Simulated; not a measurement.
Runs of the program on ZrC. The structure is cubic, space group Fm-3m (No. 225). The conventional cell has a = 4.730 Å, b = 4.730 Å, c = 4.730 Å, α = 90.00°, β = 90.00°, γ = 90.00°. Zr (site symmetry m-3m) has 6 C at 2.37 Å as nearest neighbours. C (site symmetry m-3m) has 6 Zr at 2.37 Å as nearest neighbours.

```tsv
task	level	potentials or basis	spin	U	k mesh	cutoff (eV)	smearing	driver	eos	hubbard projectors	double counting	other keys	gap on the mesh (eV)	pressure (GPa)
single point	RPBE+D3(BJ)+ATM	built-in PAW	off	-	10 × 10 × 10	420	tetrahedron-uncorrected	calculator	-	-	-	hamiltonian.xc = rpbe; scf.eigensolver.kind = davidson; …	none	-32.3
single point	r2SCAN+rVV10	built-in PAW earlier set	off	-	10 × 10 × 10	820	tetrahedron-uncorrected	calculator	-	-	-	hamiltonian.xc = r2scan; scf.occupations.width = left out; …	none	-3.8
single point	LDA+U	built-in PAW	off	Zr d U = 5 eV	12 × 12 × 12	420	methfessel-paxton 0.025 eV	calculator	-	atomic	fll	kpoints.mp_grid.grid = 12 × 12 × 12; scf.n_extra_bands = 32; …	none	-12.2
projected density of states	LDA	built-in PAW	off	-	10 × 10 × 10	420	cold 0.15 eV	chain	-	-	-	-	none	(a)
```

Alike in all rows: cell as given.

Problem. Fill in the values left out.

Solution. (a) -12.5.

Caveats: pairwise dispersion overbinds metals, which lowers pressure and volume (some runs); the pressure on the cell as given is tens of GPa (some runs); the PAW data sets were made with another functional, which shifts forces and pressure a little (some runs); U without spin polarisation on a metal has little footing (some runs); the U is typed as a test and isn't derived for this compound (some runs).

A k mesh can miss the band edges, and the runs leave out spin-orbit coupling on Zr.

A gap of «none» marks a metal or a gap under the smearing width.

Runs at the PBE level aren't shown here.

Time and hardware: 4 timed runs behind this (inputs of 2 atoms) took 1.4 to 3.8 s of wall time each, on 2 threads of Arm Neoverse V2. Of these: LDA+U single point, 2.4 s. The hosts were shared, so the times are rough. The program was a development build.
